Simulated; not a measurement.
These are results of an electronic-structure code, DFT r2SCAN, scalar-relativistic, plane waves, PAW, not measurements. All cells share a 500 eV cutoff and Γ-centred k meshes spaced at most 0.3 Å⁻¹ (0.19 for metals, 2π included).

Temperature and zero-point effects are left out. Only the structures computed here compete, so a lower one can exist. For metals, differences of a few meV/atom aren't resolved. Weakly bound directions are ill-defined at this level, which has no dispersion term (As Cmce). No run is spin-polarised.

17 distinct structures were compared, and only named types are asked about.

**Question.** Which is lower for As, the simple cubic or the diamond structure, and by how much?

**Answer.** The simple cubic structure, by 266 meV/atom. It takes 19.8 Å³/atom against 27.9.

**Question.** Which is lower for As, the bcc or the diamond structure, and by how much?

**Answer.** The diamond structure, by 194 meV/atom. It takes 27.9 Å³/atom against 18.8.

**Question.** Which is lower for As, the simple hexagonal or the black phosphorus structure, and by how much?

**Answer.** The black phosphorus structure, by 389 meV/atom. It takes 24.7 Å³/atom against 19.7.

Timing: 23 of the runs behind this (r2SCAN cell relaxation) took 4.5 s to 6.4 min of wall time each (median 70 s), on 1 to 4 threads (processor not recorded). The program was a development build.
